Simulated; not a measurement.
# NbB2 (P6/mmm): further runs

One crystal, NbB2, is run at these levels: r2SCAN; tasks: single point, equation of state.

Everything below comes from runs of the program. Logs are shortened: lines on timing, memory, paths and dates and some standing lists are left out, and cuts for length are marked.

## (1) The crystal as given

The structure is hexagonal, space group P6/mmm (No. 191). The conventional cell has a = 3.086 Å, b = 3.086 Å, c = 3.306 Å, α = 90.00°, β = 90.00°, γ = 120.00°. Nb (site symmetry 6/mmm) is surrounded by 12 B at 2.43 Å. Around B (site symmetry -6m2) lie 3 B at 1.78 Å.

## (2) Single point, r2SCAN, 8.54 Å³/atom (volume scaled by 0.94)

Contents of input.yaml:

```yaml
crystal:
  lattice:
    - [3.0230027315, 0.0, 0.0]
    - [-1.5115013657, 2.6179971612, 0.0]
    - [0.0, 0.0, 3.2385116754]
  atoms:
    - { symbol: Nb, position: [0.0, 0.0, 0.0] }
    - { symbol: B, position: [0.6666666667, 0.3333333333, 0.5] }
    - { symbol: B, position: [0.3333333333, 0.6666666667, 0.5] }
hamiltonian:
  xc: r2scan
  pseudopotentials: { kind: paw }
kpoints:
  mp_grid: { grid: [10, 10, 8] }
scf:
  occupations: { method: fermi_dirac, width: 0.05 }
output:
  forces: true
  stress: true
  eigenvalues: true
```

Potentials or basis: built-in PAW.

Run with:

```console
$ dft run input.yaml --threads 2 --pin off --max-ram 5632MiB --backend cpu --events-out ev --progress --plain --runs-dir out
```

The log of the run:

```text
Warning: RAYON_NUM_THREADS=2 ignored (pool sized by the plan → 2); use --threads N
Engine: dft, aarch64-unknown-linux-gnu
Pseudopotentials: kind: paw
Pseudopotential: Nb, paw, valence charge 13, recommended cutoff 500 eV (meta_gga), Nb.paw
Pseudopotential: B, paw, valence charge 3, recommended cutoff 500 eV (meta_gga), B.paw
Functional definition: r2SCAN
  parameter k0 = 0.174
  parameter k1 = 0.065
  parameter a1 = 4.9479
  exchange = r2scan_x(k0 = k0, k1 = k1, a1 = a1)
  correlation = r2scan_c
Crystal: 3 atoms, lattice volume = 25.630 Å³
Basis set: ecut = 500 eV, 647 PW (Γ), exchange–correlation on 96×96×96 points (64 copies of the dense FFT grid, shifted against one another)
Bands: 14, of which v1, the nominal top of the filled ones, is band 10 counted from 1 (9 counted from 0)
Symmetry: 24 space group operations
Space group: P6/mmm (ITA 191), of the structure as read, at distance tolerance 2.9e-5 Å
k-points: 70 of 800
Non-local potential: Nb, projectors of the file, l = 0: 3, l = 1: 2, l = 2: 2, l = 3: 1
Non-local potential: B, projectors of the file, l = 0: 2, l = 1: 2, l = 2: 1
PAW form: soft (Blöchl's): semilocal exchange-correlation on the pseudo side does not see the compensation charge
PAW frozen core: Nb, regenerated for the run's functional (the file was generated under x = pbe(κ = 0.804, μ = 0.2195149727645171), c = pbe(β = 0.06672455060314922))
PAW frozen core: B, regenerated for the run's functional (the file was generated under x = pbe(κ = 0.804, μ = 0.2195149727645171), c = pbe(β = 0.06672455060314922))
PAW one-centre angular grid: Nb, 590 points (default); XC on 160 Gauss nodes
PAW one-centre angular grid: B, 302 points (default); XC on 160 Gauss nodes
Initial density: superposition of atomic densities (neutral atoms: chi_scale 0, normalization atom), corrected by the library's trained network
Initial wavefunctions: pseudopotential atomic-orbital guess
Functional: x = r2scan, c = r2scan; τ floored in thin density (d = 2e-4 eV/Å³)
SCF iter   1: F=—  HF=-4878.797601 eV  |F-HF|=—  |Δ(HF+E_count)|=         —  Δρ=7.45e-3  dr2=7.39e-3  dr2_τ=3.30e-1  ethr=1.77e-3  ⟨swp⟩=5.9  Hψ=5638  notcnv=0
preconditioner: auto → none  [metal: Δε(μ)=0.018 eV  Ē_g=10.559 eV  σ=0.050 eV  W_gap=0.09  n_scr=8 (ndim 8)  ℏωp=24.3 eV  f_vac=0.000  D(μ)=1.14/eV (n_scr^D=8)  sad-step TF]
SCF iter   2: F=—  HF=-4878.842619 eV  |F-HF|=—  |Δ(HF+E_count)|=   4.50e-2  Δρ=5.05e-3  dr2=3.00e-3  dr2_τ=1.85e-4  ethr=3.89e-5  ⟨swp⟩=2.1  Hψ=2380  notcnv=0  defer=15
SCF iter   3: F=—  HF=-4878.842898 eV  |F-HF|=—  |Δ(HF+E_count)|=   2.79e-4  Δρ=1.92e-3  dr2=1.74e-3  dr2_τ=1.42e-4  ethr=1.58e-5  ⟨swp⟩=2.5  Hψ=1603  notcnv=0  defer=15
SCF iter   4: F=—  HF=-4878.842429 eV  |F-HF|=—  |Δ(HF+E_count)|=   4.70e-4  Δρ=5.35e-4  dr2=5.86e-5  dr2_τ=1.22e-5  ethr=9.18e-6  ⟨swp⟩=2.0  Hψ=1319  notcnv=0  defer=15
SCF iter   5: F=—  HF=-4878.842432 eV  |F-HF|=—  |Δ(HF+E_count)|=   3.85e-6  Δρ=9.97e-5  dr2=1.54e-6  dr2_τ=3.69e-7  ethr=3.09e-7  ⟨swp⟩=2.5  Hψ=1521  notcnv=0  defer=15
SCF iter   6: F=—  HF=-4878.842434 eV  |F-HF|=—  |Δ(HF+E_count)|=   1.13e-6  Δρ=3.83e-5  dr2=1.46e-7  dr2_τ=1.54e-8  ethr=8.11e-9  ⟨swp⟩=2.6  Hψ=1569  notcnv=0  defer=15
SCF iter   7: F=-4878.842434 eV  HF=-4878.842434 eV  |F-HF|=1.81e-9  |Δ(HF+E_count)|=   5.77e-8  Δρ=4.56e-6  dr2=2.24e-9  dr2_τ=3.21e-10  ethr=5.26e-10  ⟨swp⟩=5.0  Hψ=3396  notcnv=0
SCF 1 converged in 7 iterations: F = -4878.842434 eV  dr2 = 2.24e-9
SCF converged after 7 iterations
Free energy (F): -4878.842434 eV
Harris-Foulkes:  -4878.842434 eV  (|F-HF|=1.81e-9)
Internal energy: -4878.833533 eV  (E = F + TS)
E sigma→0 (E₀):  -4878.837983 eV
Entropy (-TS):   -0.008901 eV (-2.967 meV/atom)
Fermi energy:    20.107956 eV
--- Per-component energies (eV) ---
  E_band       = -5.744388
  E_kinetic    = 504.598474
  E_local      = -657.714078  (includes V_loc(G=0)·N_el)
  E_nonlocal   = 140.283030
  E_hartree    = 214.410969
  E_xc         = -237.763678
  E_vxc        = -326.885475  (∫ρ·V_xc dr)
  E_paw        = -3250.515988  (= ΣΔE_a)
  E_vpaw       = -113.840933  (= ΣTr[D̂ρ^β])
  E_aug_tail   = 0.000001  (compensation charges beyond the density's cutoff)
  E_vtau       = 18.992127  (kinetic-family band-sum trace: ∫τ·v_τ [+ j·A + Jᵃ·Aᵃ] dr)
  E_ewald      = -1591.902949
  E_core_change = -0.229315  (= ΣΔE_core)
  E_smearing   = -0.008901  (= −TS)
  E_closure    = 0.000000  (closes the sum)
  Σ components = -4878.842434   (vs F -4878.842434, Δ=0.00e0)
--- Forces (eV/Å), atoms counted from 1 ---
  atom   1  Nb     0.00000000    -0.00000000     0.00000000
  atom   2  B     -0.00000000     0.00000000     0.00000000
  atom   3  B      0.00000000    -0.00000000    -0.00000000
  max |Σ_I F_I| component: 3.70e-17 eV/Å
--- Stress (GPa, compression-positive) ---
       27.663790      -0.000000      -0.000000
       -0.000000      27.663790      -0.000000
       -0.000000      -0.000000      25.181251
  P = ⅓ Tr σ = 26.8363 GPa (268.363 kbar)
--- Band table (eV; the first three rows and the last of 70) ---
  k-point 0: bands = ["-37.4628", "-12.9719", "-12.3924", "-12.3924", "4.3708", "15.2734", "15.2734", "15.3000", "16.6208", "21.6415", "21.6415", "23.7681", "23.7681", "24.7924"]
  k-point 1: bands = ["-37.4577", "-13.0500", "-12.3863", "-12.3863", "4.6634", "14.3508", "15.4694", "15.4694", "17.4740", "20.6511", "20.6511", "23.1355", "23.1355", "24.8927"]
  k-point 2: bands = ["-37.4454", "-13.2336", "-12.3714", "-12.3714", "5.4545", "12.8384", "16.0502", "16.0502", "18.8375", "19.3203", "19.3203", "21.6692", "21.6692", "24.8135"]
  k-point 69: bands = ["-37.2803", "-13.1888", "-13.1143", "-12.9268", "8.2866", "9.3373", "13.3569", "15.1724", "15.3693", "22.7363", "25.1092", "25.1870", "25.8550", "26.7538"]
```

Wall time 2 s (2 threads of Arm Neoverse V1, shared host); peak memory 0.37 GiB.

Results:

```
Free energy            : -4878.8424 eV
Pressure               : 26.8 GPa
Band gap on the k mesh : none (metal or under the smearing width)
```

Caveat: the PAW data sets come from PBE, with cores solved anew for the run's functional, which leaves a small shift of forces and pressure.

## (3) Single point, r2SCAN, 8.73 Å³/atom (volume scaled by 0.96)

input.yaml, as its differences from that of step 2:

```diff
@@ -2,5 +2,5 @@
   lattice:
-    - [3.0230027315, 0.0, 0.0]
-    - [-1.5115013657, 2.6179971612, 0.0]
-    - [0.0, 0.0, 3.2385116754]
+    - [3.0442921846, 0.0, 0.0]
+    - [-1.5221460923, 2.6364343684, 0.0]
+    - [0.0, 0.0, 3.2613188471]
   atoms:
@@ -20 +20,5 @@
   eigenvalues: true
+  write_density: true
+  write_potential: true
+  elf: true
+  volumetric_format: npy
```

Potentials or basis: built-in PAW.

Run with:

```console
$ dft run input.yaml --threads 2 --pin off --max-ram 5632MiB --backend cpu --events-out ev --progress --plain --runs-dir out
```

Wall time 2.5 s (2 threads of Arm Neoverse V1, shared host); peak memory 0.38 GiB.

Results (log left out):

```
Free energy            : -4878.9198 eV
Pressure               : 18.7 GPa
Band gap on the k mesh : none (metal or under the smearing width)
```

Caveat: the PAW data sets come from PBE, with cores solved anew for the run's functional, which leaves a small shift of forces and pressure.

## (4) Single point, r2SCAN, 8.91 Å³/atom (volume scaled by 0.98)

input.yaml, as its differences from that of step 3:

```diff
@@ -2,5 +2,5 @@
   lattice:
-    - [3.0442921846, 0.0, 0.0]
-    - [-1.5221460923, 2.6364343684, 0.0]
-    - [0.0, 0.0, 3.2613188471]
+    - [3.0652879665, 0.0, 0.0]
+    - [-1.5326439833, 2.654617249, 0.0]
+    - [0.0, 0.0, 3.283811412]
   atoms:
```

Run with:

```console
$ dft run input.yaml --threads 2 --pin off --max-ram 5632MiB --backend cpu --events-out ev --progress --plain --runs-dir out
```

It took 2.5 s on 2 threads of Arm Neoverse V1, shared host; peak memory 0.38 GiB.

Results (log left out):

| Item | Value |
| --- | --- |
| Free energy | -4878.9709 eV |
| Pressure | 11.4 GPa |
| Band gap on the k mesh | none (metal or under the smearing width) |

Caveat: the PAW data sets come from PBE, with cores solved anew for the run's functional, which leaves a small shift of forces and pressure.

## (5) Single point, r2SCAN, 9.09 Å³/atom

input.yaml, as its differences from that of step 4:

```diff
@@ -2,5 +2,5 @@
   lattice:
-    - [3.0652879665, 0.0, 0.0]
-    - [-1.5326439833, 2.654617249, 0.0]
-    - [0.0, 0.0, 3.283811412]
+    - [3.086, 0.0, 0.0]
+    - [-1.543, 2.6725543961, 0.0]
+    - [0.0, 0.0, 3.306]
   atoms:
@@ -20,5 +20 @@
   eigenvalues: true
-  write_density: true
-  write_potential: true
-  elf: true
-  volumetric_format: npy
```

Run with:

```console
$ dft run input.yaml --threads 2 --pin off --max-ram 5632MiB --backend cpu --events-out ev --progress --plain --runs-dir out
```

It took 2.2 s on 2 threads of Arm Neoverse V1, shared host; peak memory 0.38 GiB.

Results (log left out):

| Item | Value |
| --- | --- |
| Free energy | -4878.9983 eV |
| Pressure | 4.8 GPa |
| Band gap on the k mesh | none (metal or under the smearing width) |

Caveat: the PAW data sets come from PBE, with cores solved anew for the run's functional, which leaves a small shift of forces and pressure.

## (6) Single point, r2SCAN, 9.27 Å³/atom (volume scaled by 1.02)

input.yaml, as its differences from that of step 5:

```diff
@@ -2,5 +2,5 @@
   lattice:
-    - [3.086, 0.0, 0.0]
-    - [-1.543, 2.6725543961, 0.0]
-    - [0.0, 0.0, 3.306]
+    - [3.1064376817, 0.0, 0.0]
+    - [-1.5532188409, 2.6902539476, 0.0]
+    - [0.0, 0.0, 3.3278946778]
   atoms:
```

Potentials or basis: built-in PAW.

Run with:

```console
$ dft run input.yaml --threads 2 --pin off --max-ram 5632MiB --backend cpu --events-out ev --progress --plain --runs-dir out
```

Run time: 2.2 s. Hardware: 2 threads of Arm Neoverse V1, shared host; peak memory 0.38 GiB.

Results (log left out):

| Quantity | Value |
| --- | --- |
| Free energy | -4879.0042 eV |
| Pressure | -1.2 GPa |
| Band gap on the k mesh | none (metal or under the smearing width) |

Caveat: the PAW data sets come from PBE, with cores solved anew for the run's functional, which leaves a small shift of forces and pressure.

## (7) Single point, r2SCAN, 9.45 Å³/atom (volume scaled by 1.04)

input.yaml, as its differences from that of step 6:

```diff
@@ -2,5 +2,5 @@
   lattice:
-    - [3.1064376817, 0.0, 0.0]
-    - [-1.5532188409, 2.6902539476, 0.0]
-    - [0.0, 0.0, 3.3278946778]
+    - [3.1266099202, 0.0, 0.0]
+    - [-1.5633049601, 2.7077236186, 0.0]
+    - [0.0, 0.0, 3.349504989]
   atoms:
```

Run with:

```console
$ dft run input.yaml --threads 2 --pin off --max-ram 5632MiB --backend cpu --events-out ev --progress --plain --runs-dir out
```

Wall time 2.2 s (2 threads of Arm Neoverse V1, shared host); peak memory 0.38 GiB.

Results (log left out):

```yaml
Free_energy: -4878.9905 eV
Pressure: -6.7 GPa
Band_gap_on_the_k_mesh: none (metal or under the smearing width)
```

Caveat: the PAW data sets come from PBE, with cores solved anew for the run's functional, which leaves a small shift of forces and pressure.

## (8) Single point, r2SCAN, 9.63 Å³/atom (volume scaled by 1.06)

input.yaml, as its differences from that of step 7:

```diff
@@ -2,5 +2,5 @@
   lattice:
-    - [3.1266099202, 0.0, 0.0]
-    - [-1.5633049601, 2.7077236186, 0.0]
-    - [0.0, 0.0, 3.349504989]
+    - [3.14652517, 0.0, 0.0]
+    - [-1.573262585, 2.7249707309, 0.0]
+    - [0.0, 0.0, 3.3708399909]
   atoms:
```

Run with:

```console
$ dft run input.yaml --threads 2 --pin off --max-ram 5632MiB --backend cpu --events-out ev --progress --plain --runs-dir out
```

Run time: 2.2 s. Hardware: 2 threads of Arm Neoverse V1, shared host; peak memory 0.38 GiB.

The run converged. Its results:

```yaml
Free_energy: -4878.9593 eV
Pressure: -11.6 GPa
Band_gap_on_the_k_mesh: none (metal or under the smearing width)
```

Caveat: the PAW data sets come from PBE, with cores solved anew for the run's functional, which leaves a small shift of forces and pressure.

## (9) Equation of state, r2SCAN

Potentials or basis: built-in PAW.

This step only gathers the single runs of the series.

What came out:

| Quantity | Value |
| --- | --- |
| Equilibrium volume | 9.23 Å³/atom |
| Bulk modulus at fixed shape and positions | 297 GPa |
| Pressure derivative of the bulk modulus | 4.0 |

Energy against volume, from the lowest point:
```tsv
volume (Å³/atom)	energy (meV/atom)
8.543	53.92
8.725	28.14
8.907	11.09
9.089	1.96
9.271	0.00
9.452	4.55
9.634	14.98
```

Caveat: the cell was scaled at fixed shape and fractional positions, which overstates the stiffness of a crystal with free parameters, most of all of layers and chains; the PAW data sets were made with another functional, which shifts forces and pressure a little.
